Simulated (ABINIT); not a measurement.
# YAs (Fm-3m) in ABINIT: reference runs

Aim: a first look at YAs with PBE, on the cell as given and on a disturbed one.

Program: ABINIT 10.8.3 (patched build). These are calculated values, not measurements. Logs are shortened: lines on timing, memory, paths and dates and some standing lists are left out, and cuts for length are marked. The log counts tension as positive stress, the text compression.

**1. Starting point**

The structure is cubic, space group Fm-3m (No. 225). The conventional cell has a = 5.810 Å, b = 5.810 Å, c = 5.810 Å, α = 90.00°, β = 90.00°, γ = 90.00°. Y (site symmetry m-3m) has 6 As at 2.90 Å as nearest neighbours. As (site symmetry m-3m) has 6 Y at 2.90 Å as nearest neighbours.

**2. Single point, PBE**

Input file run.abi:

```
pp_dirpath "./"
pseudos "Y.GGA_PBE-JTH.xml, As.GGA_PBE-JTH.xml"

acell 7.763543694 7.763543694 7.763543694
rprim
     0.0000000000     0.7071067812     0.7071067812
     0.7071067812     0.0000000000     0.7071067812
     0.7071067812     0.7071067812     0.0000000000
ntypat 2
znucl 39 33
natom 2
typat 1 2
xred
     0.5000000000     0.5000000000     0.5000000000
     0.0000000000     0.0000000000     0.0000000000

ecut 435.382180 eV
pawecutdg 32.0

kptopt 1
ngkpt 8 8 8
nshiftk 1
shiftk 0.0 0.0 0.0

ixc 11

nband 17
occopt 3
tsmear 0.00183747

nstep 100
tolvrs 1.0e-9

iomode 3
prtwf 0
prtden 0
prteig 0
prtebands 0
enunit 1
```

Potentials or basis: JTH PAW PBE v2.0.

Run with:

```sh
$ abinit run.abi > log 2>&1
```

run.abo:

```text
.Version 10.8.3 of ABINIT
 Symmetries : space group Fm -3 m (#225); Bravais cF (face-center cubic)
================================================================================
 Values of the parameters that define the memory need of the present run
     intxc =       0    ionmov =       0      iscf =      17    lmnmax =      18
     lnmax =       6     mgfft =      30  mpssoang =       3    mqgrid =    3001
     natom =       2  nloc_mem =       2    nspden =       1   nspinor =       1
    nsppol =       1      nsym =      48    n1xccc =       1    ntypat =       2
    occopt =       3   xclevel =       2
       mpw =        1036          nfft =       27000          nkpt =          29
 PAW method is used; the additional fine FFT grid is defined by:
   mgfftf=        40    nfftf =     64000
================================================================================
================================================================================

--------------------------------------------------------------------------------
------------- Echo of variables that govern the present computation ------------
--------------------------------------------------------------------------------
 -outvars: echo values of preprocessed input variables --------
            acell      7.7635436940E+00  7.7635436940E+00  7.7635436940E+00 Bohr
              amu      8.89058500E+01  7.49215900E+01
             ecut      1.60000000E+01 Hartree
           enunit           1
              ixc          11
         kptrlatt        8    0    0      0    8    0      0    0    8
          kptrlen      6.21083496E+01
            natom           2
            nband          17
            ngfft          30      30      30
          ngfftdg          40      40      40
             nkpt          29
            nstep         100
             nsym          48
           ntypat           2
           occopt           3
        pawecutdg      3.20000000E+01 Hartree
         pawxcdev           0
           prtden           0
        prtebands           0
           prteig           0
            prtwf           0
            rprim      0.0000000000E+00  7.0710678120E-01  7.0710678120E-01
                       7.0710678120E-01  0.0000000000E+00  7.0710678120E-01
                       7.0710678120E-01  7.0710678120E-01  0.0000000000E+00
          spgroup         225
           tolvrs      1.00000000E-09
           tsmear      1.83747000E-03 Hartree
            typat      1  2
           useylm           1
           xangst      2.9049999981E+00  2.9049999981E+00  2.9049999981E+00
                       0.0000000000E+00  0.0000000000E+00  0.0000000000E+00
            xcart      5.4896543922E+00  5.4896543922E+00  5.4896543922E+00
                       0.0000000000E+00  0.0000000000E+00  0.0000000000E+00
             xred      5.0000000000E-01  5.0000000000E-01  5.0000000000E-01
                       0.0000000000E+00  0.0000000000E+00  0.0000000000E+00
            znucl       39.00000   33.00000

================================================================================

 chkinp: Checking input parameters for consistency.

================================================================================
== DATASET  1 ==================================================================

--- !DatasetInfo
iteration_state: {dtset: 1, }
dimensions: {natom: 2, nkpt: 29, mband: 17, nsppol: 1, nspinor: 1, nspden: 1, mpw: 1036, }
cutoff_energies: {ecut:  16.0, pawecutdg:  32.0, }
electrons: {nelect:   2.60000000E+01, charge:   0.00000000E+00, occopt:   3.00000000E+00, tsmear:   1.83747000E-03, }
meta: {optdriver: 0, ionmov: 0, optcell: 0, iscf: 17, paral_kgb: 0, }
...

 Exchange-correlation functional for the present dataset will be:
  GGA: Perdew-Burke-Ernzerhof functional - ixc=11
  J.P.Perdew, K.Burke, M.Ernzerhof, PRL 77, 3865 (1996)

 Real(R)+Recip(G) space primitive vectors, cartesian coordinates (Bohr,Bohr^-1):
 R(1)=  0.0000000  5.4896544  5.4896544  G(1)= -0.0910804  0.0910804  0.0910804
 R(2)=  5.4896544  0.0000000  5.4896544  G(2)=  0.0910804 -0.0910804  0.0910804
 R(3)=  5.4896544  5.4896544  0.0000000  G(3)=  0.0910804  0.0910804 -0.0910804
 Unit cell volume ucvol=  3.3087580E+02 bohr^3
 Angles (23,13,12)=  6.00000000E+01  6.00000000E+01  6.00000000E+01 degrees

 Coarse grid specifications (used for wave-functions):

 getcut: wavevector=  0.0000  0.0000  0.0000  ngfft=  30  30  30
         ecut(hartree)=     16.000   => boxcut(ratio)=   2.14841

 Fine grid specifications (used for densities):

 getcut: wavevector=  0.0000  0.0000  0.0000  ngfft=  40  40  40
         ecut(hartree)=     32.000   => boxcut(ratio)=   2.02330

--- Pseudopotential description ------------------------------------------------
- pspini: atom type   1  psp file is ./Y.GGA_PBE-JTH.xml
 Pseudopotential format is: paw10
 basis_size (lnmax)=  6 (lmn_size= 18), orbitals=   0   0   1   1   2   2
 Spheres core radius: rc_sph= 2.22006614
 Shapefunction is BESSEL type: shapef(r,l)=aa(1,l)*jl(q(1,l)*r)+aa(2,l)*jl(q(2,l)*r)
 Radius for shape functions =  1.86063522
 Compensation charge density is not taken into account in XC energy/potential

- pspini: atom type   2  psp file is ./As.GGA_PBE-JTH.xml
 Pseudopotential format is: paw10
 basis_size (lnmax)=  6 (lmn_size= 18), orbitals=   0   0   1   1   2   2
 Spheres core radius: rc_sph= 2.10391912
 Shapefunction is BESSEL type: shapef(r,l)=aa(1,l)*jl(q(1,l)*r)+aa(2,l)*jl(q(2,l)*r)
 Radius for shape functions =  1.70360438
 Compensation charge density is not taken into account in XC energy/potential

   1.00147284E+03                                ecore*ucvol(ha*bohr**3)
--------------------------------------------------------------------------------

[... 7 lines left out ...]

     iter   Etot(hartree)      deltaE(h)  residm     nres2
 ETOT  1  -152.24460583412    -1.522E+02 2.075E+00 3.321E+00
 ETOT  2  -152.69846447746    -4.539E-01 2.745E-02 9.032E-01
 ETOT  3  -152.69750752003     9.570E-04 1.149E-02 2.708E-01
 ETOT  4  -152.69734164568     1.659E-04 5.251E-03 4.439E-03
 ETOT  5  -152.69736037102    -1.873E-05 1.266E-03 1.383E-03
 ETOT  6  -152.69735906693     1.304E-06 1.504E-03 1.786E-04
 ETOT  7  -152.69735905082     1.612E-08 2.340E-04 5.353E-06
 ETOT  8  -152.69735907014    -1.933E-08 1.982E-04 7.992E-07
 ETOT  9  -152.69735906846     1.685E-09 9.714E-05 2.259E-08
 ETOT 10  -152.69735906861    -1.490E-10 5.552E-05 1.277E-09
 ETOT 11  -152.69735906861    -6.565E-12 8.252E-05 1.722E-11

 At SCF step   11       nres2   =  1.72E-11 < tolvrs=  1.00E-09 =>converged.

 Cartesian components of stress tensor (hartree/bohr^3)
  sigma(1 1)= -1.84775876E-05  sigma(3 2)=  0.00000000E+00
  sigma(2 2)= -1.84775876E-05  sigma(3 1)=  0.00000000E+00
  sigma(3 3)= -1.84775876E-05  sigma(2 1)=  0.00000000E+00

--- !ResultsGS
iteration_state: {dtset: 1, }
comment   : Summary of ground state results
lattice_vectors:
- [  0.0000000,   5.4896544,   5.4896544, ]
- [  5.4896544,   0.0000000,   5.4896544, ]
- [  5.4896544,   5.4896544,   0.0000000, ]
lattice_lengths: [   7.76354,    7.76354,    7.76354, ]
lattice_angles: [ 60.000,  60.000,  60.000, ] # degrees, (23, 13, 12)
lattice_volume:   3.3087580E+02
convergence: {deltae: -6.565E-12, res2:  1.722E-11, residm:  8.252E-05, diffor: null, }
etotal    :  -1.52697359E+02
entropy   :   0.00000000E+00
fermie    :   2.68843054E-01
cartesian_stress_tensor: # hartree/bohr^3
- [ -1.84775876E-05,   0.00000000E+00,   0.00000000E+00, ]
- [  0.00000000E+00,  -1.84775876E-05,   0.00000000E+00, ]
- [  0.00000000E+00,   0.00000000E+00,  -1.84775876E-05, ]
pressure_GPa:   5.4363E-01
xred      :
- [  5.0000E-01,   5.0000E-01,   5.0000E-01,  Y]
- [  0.0000E+00,   0.0000E+00,   0.0000E+00, As]
cartesian_forces: # hartree/bohr
- [ -0.00000000E+00,  -0.00000000E+00,  -0.00000000E+00, ]
- [ -0.00000000E+00,  -0.00000000E+00,  -0.00000000E+00, ]
force_length_stats: {min:   0.00000000E+00, max:   0.00000000E+00, mean:   0.00000000E+00, }
...

 Integrated electronic density in atomic spheres:
 ------------------------------------------------
 Atom  Sphere_radius  Integrated_density
    1        2.22007          8.03074704
    2        2.10392         12.77017181

================================================================================

 ----iterations are completed or convergence reached----

 Mean square residual over all n,k,spin=   41.342E-08; max=  82.516E-06
 reduced coordinates (array xred) for    2 atoms
       0.500000000000      0.500000000000      0.500000000000
       0.000000000000      0.000000000000      0.000000000000
 rms dE/dt=  0.0000E+00; max dE/dt=  0.0000E+00; dE/dt below (all hartree)
    1       0.000000000000      0.000000000000      0.000000000000
    2       0.000000000000      0.000000000000      0.000000000000

 cartesian coordinates (angstrom) at end:
    1      2.90499999809908     2.90499999809908     2.90499999809908
    2      0.00000000000000     0.00000000000000     0.00000000000000

 cartesian forces (hartree/bohr) at end:
    1     -0.00000000000000    -0.00000000000000    -0.00000000000000
    2     -0.00000000000000    -0.00000000000000    -0.00000000000000
 frms,max,avg= 0.0000000E+00 0.0000000E+00   0.000E+00  0.000E+00  0.000E+00 h/b

 cartesian forces (eV/Angstrom) at end:
    1     -0.00000000000000    -0.00000000000000    -0.00000000000000
    2     -0.00000000000000    -0.00000000000000    -0.00000000000000
 frms,max,avg= 0.0000000E+00 0.0000000E+00   0.000E+00  0.000E+00  0.000E+00 e/A
 length scales=  7.763543694000  7.763543694000  7.763543694000 bohr
              =  4.108290395927  4.108290395927  4.108290395927 angstroms
 Fermi (or HOMO) energy (eV) =   7.31559   Average Vxc (eV)= -10.00165
 Eigenvalues (   eV  ) for nkpt=  29  k points:
 kpt#   1, nband= 17, wtk=  0.00195, kpt=  0.0000  0.0000  0.0000 (reduced coord)
 -34.99573  -26.99046  -26.99046  -26.97715  -26.97715  -26.97715  -14.93582  -14.93582
 -14.93582   -3.52072    7.90630    7.90630    7.90630    8.83376    8.83376    8.83376
   9.58035
 prteigrs : prtvol=0 or 1, do not print more k-points.

--- !EnergyTerms
iteration_state     : {dtset: 1, }
comment             : Components of total free energy in Hartree
kinetic             :  1.47751342666897E+01
hartree             :  4.14202406263500E+01
xc                  : -1.01563850793993E+01
Ewald energy        : -8.86200656100795E+01
psp_core            :  3.02673339544324E+00
local_psp           : -1.21382327886809E+02
PAW spherical_terms :  8.23939610655703E+00
internal            : -1.52697274181248E+02
'-kT*entropy'       : -8.61243574877212E-05
total_energy        : -1.52697360305606E+02
total_energy_eV     : -4.15510685001756E+03
...

--- !EnergyTermsDC
iteration_state     : {dtset: 1, }
comment             : '"Double-counting" decomposition of free energy'
band_energy         : -1.48112369265391E+01
Ewald energy        : -8.86200656100795E+01
psp_core            :  3.02673339544324E+00
xc_dc               : -4.12428678076497E+01
PAW spherical_terms : -1.10498359954303E+01
internal            : -1.52697272944255E+02
'-kT*entropy'       : -8.61243574877212E-05
total_energy_dc     : -1.52697359068613E+02
total_energy_dc_eV  : -4.15510681635728E+03
...

--- !EnergyTermsWithPAWCore
iteration_state     : {dtset: 1, }
comment             : 'Components of total free energy, including PAW core contributions'
Total energy        : -5.64645422358925E+03
Total energy DC     : -5.64645422235226E+03
Total energy (eV)   : -1.53647846798338E+05
Total energy DC (eV): -1.53647846764678E+05
...

 Cartesian components of stress tensor (hartree/bohr^3)
  sigma(1 1)= -1.84775876E-05  sigma(3 2)=  0.00000000E+00
  sigma(2 2)= -1.84775876E-05  sigma(3 1)=  0.00000000E+00
  sigma(3 3)= -1.84775876E-05  sigma(2 1)=  0.00000000E+00

-Cartesian components of stress tensor (GPa)         [Pressure=  5.4363E-01 GPa]
- sigma(1 1)= -5.43629395E-01  sigma(3 2)=  0.00000000E+00
- sigma(2 2)= -5.43629395E-01  sigma(3 1)=  0.00000000E+00
- sigma(3 3)= -5.43629395E-01  sigma(2 1)=  0.00000000E+00

== END DATASET(S) ==============================================================
================================================================================

 -outvars: echo values of variables after computation  --------
            acell      7.7635436940E+00  7.7635436940E+00  7.7635436940E+00 Bohr
           etotal     -1.5269735907E+02
            fcart     -0.0000000000E+00 -0.0000000000E+00 -0.0000000000E+00
                      -0.0000000000E+00 -0.0000000000E+00 -0.0000000000E+00
            rprim      0.0000000000E+00  7.0710678120E-01  7.0710678120E-01
                       7.0710678120E-01  0.0000000000E+00  7.0710678120E-01
                       7.0710678120E-01  7.0710678120E-01  0.0000000000E+00
           strten     -1.8477587575E-05 -1.8477587575E-05 -1.8477587575E-05
                       0.0000000000E+00  0.0000000000E+00  0.0000000000E+00
           xangst      2.9049999981E+00  2.9049999981E+00  2.9049999981E+00
                       0.0000000000E+00  0.0000000000E+00  0.0000000000E+00
             xred      5.0000000000E-01  5.0000000000E-01  5.0000000000E-01
                       0.0000000000E+00  0.0000000000E+00  0.0000000000E+00
 Calculation completed.
```

It took 20 s on 1 thread of Arm Neoverse V1, shared host; peak memory 0.11 GiB.

What came out:

* Free energy: -4155.1068 eV
* Pressure: 0.5 GPa
* Band gap on the k mesh: none (metal or under the smearing width)
* Valence electrons inside the program's atomic spheres: Y 8.03; As 12.77

Levels at points of the mesh, in eV from the Fermi level:
```tsv
k point	band 10	band 11	band 12	band 13	band 14	band 15	band 16	band 17
(0.00, 0.00, 0.00)	-10.84	0.59	0.59	0.59	1.52	1.52	1.52	2.26
(0.50, 0.00, 0.00)	-9.43	-4.19	-1.89	-1.89	3.82	3.82	3.83	4.16
(0.50, 0.50, 0.00)	-9.89	-2.67	-0.62	-0.62	-0.31	3.28	4.32	4.57
```

**3. Single point, PBE**

Input file run.py:

```python
import json, os
import numpy as np
from ase.units import GPa
from ase.calculators.abinit import Abinit, AbinitProfile
from ase import Atoms

atoms = Atoms(['Y', 'As'],
              cell=[[0.0, 2.905, 2.905], [2.905, 0.0, 2.905], [2.905, 2.905, 0.0]],
              scaled_positions=[[0.5, 0.5, 0.5], [0.0, 0.0, 0.0]],
              pbc=True)

profile = AbinitProfile(command='abinit', pp_paths=[os.path.abspath('pseudos')])
params = dict(
    pps='pawxml', xc='PBE',
    ecut=435.3822,
    pawecutdg=870.7644,
    kptopt=1,
    ngkpt=[8, 8, 8],
    nshiftk=1,
    shiftk=[0.0, 0.0, 0.0],
    ixc=11,
    nband=17,
    occopt=3,
    tsmear=0.05,
    nstep=100,
    tolvrs=1e-09,
    prtwf=0,
    prtden=0,
)

atoms.calc = Abinit(profile=profile, directory='run', **params)
energy = atoms.get_potential_energy()
forces = atoms.get_forces()
stress = atoms.get_stress()
print(f'energy {energy:.6f} eV')
print('forces (eV/A)')
print(np.round(forces, 5))
print('stress (GPa, Voigt, tension positive)', np.round(stress / GPa, 4))
json.dump(dict(energy=energy, forces=forces.tolist(), stress=stress.tolist(), cell=atoms.cell.tolist(), frac=atoms.get_scaled_positions(wrap=False).tolist()), open('results.json', 'w'))
```

Potentials or basis: JTH PAW PBE v2.0.

Run with:

```sh
$ python run.py
```

Wall time 20 s (1 thread of Arm Neoverse V1, shared host); peak memory 0.11 GiB.

The run converged. Its results:

| Property | Result |
| --- | --- |
| Free energy | -4155.1068 eV |
| Pressure | 0.5 GPa |
| Band gap on the k mesh | none (metal or under the smearing width) |
| Valence electrons inside the program's atomic spheres | Y 8.03; As 12.77 |

Levels at points of the mesh, in eV from the Fermi level:
```csv
k point,band 10,band 11,band 12,band 13,band 14,band 15,band 16,band 17
"(0.00, 0.00, 0.00)",-10.84,0.59,0.59,0.59,1.52,1.52,1.52,2.26
"(0.50, 0.00, 0.00)",-9.43,-4.19,-1.89,-1.89,3.82,3.82,3.83,4.16
"(0.50, 0.50, 0.00)",-9.89,-2.67,-0.62,-0.62,-0.31,3.28,4.32,4.57
```

(Part 1 of 2 ends here.)
